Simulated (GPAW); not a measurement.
# HfSiSe in GPAW: convergence with k mesh

The system is HfSiSe.

```
Hf Se Si
1.0
     3.63000    0.00000    0.00000
     0.00000    3.63000    0.00000
     0.00000    0.00000    8.32000
Hf Se Si
2 2 2
Direct
  0.50000 0.00000 0.74100
  0.00000 0.50000 0.25900
  0.50000 0.00000 0.38500
  0.00000 0.50000 0.61500
  0.50000 0.50000 0.00000
  0.00000 0.00000 0.00000
```

```yaml
Program: GPAW 26.7.0
Task: convergence study
Functional: r2SCAN
Potentials_or_basis: GPAW PAW data sets (gpaw-data 1.2.1)
Cutoff: 600 eV
Basis: pw
k_mesh: 2 × 2 × 1
Occupations: fermi-dirac, width 0.05 eV
Spin: no spin polarisation
```

These are the settings of the first run; the series varies k mesh, with any setting tied to it.

Hardware: 1 thread of Arm Neoverse V2, with other jobs on the host.

Problem. The values tried are 2 × 2 × 1, 3 × 3 × 1, 3 × 3 × 2, 4 × 4 × 2, 5 × 5 × 2, 6 × 6 × 3, 7 × 7 × 3, loosest first. From which on does the gap on the mesh stay within 0.01 eV of the tightest run that finished?

Solution. From 5 × 5 × 2 on.

```csv
k mesh,"energy less the tightest run, at zero smearing (meV/atom)",pressure (GPa),largest force (eV/Å),gap on the mesh (eV),SCF cycles,CPU time (s),peak memory (GiB)
2 × 2 × 1,279.69,-1.06,0.743,0.745,11,24,0.36
3 × 3 × 1,41.01,-1.21,1.383,0.331,11,23,0.36
3 × 3 × 2,51.44,-0.98,0.648,0.000,11,43,0.37
4 × 4 × 2,1.83,-1.63,0.566,0.401,11,79,0.39
5 × 5 × 2,13.51,-1.81,0.476,0.000,11,80,0.39
6 × 6 × 3,-1.84,-1.89,0.535,0.000,11,130,0.41
7 × 7 × 3,0.00,-1.93,0.547,0.000,11,130,0.41
```

Against the tightest run, the pressure stays within 0.1 GPa from 6 × 6 × 3 on. Not settled before the last step: the energy (to 1 meV/atom), the largest force (to 0.005 eV/Å). Meshes of other sizes hit other points, so gaps and Fermi surfaces needn't settle smoothly. The tightest run that finished is the yardstick and may itself not be fully converged.

Caveat, for the tightest run too: the PAW data sets were made with another functional, which shifts forces and pressure a little. The run has no spin-orbit coupling, so splittings on Hf are missing.
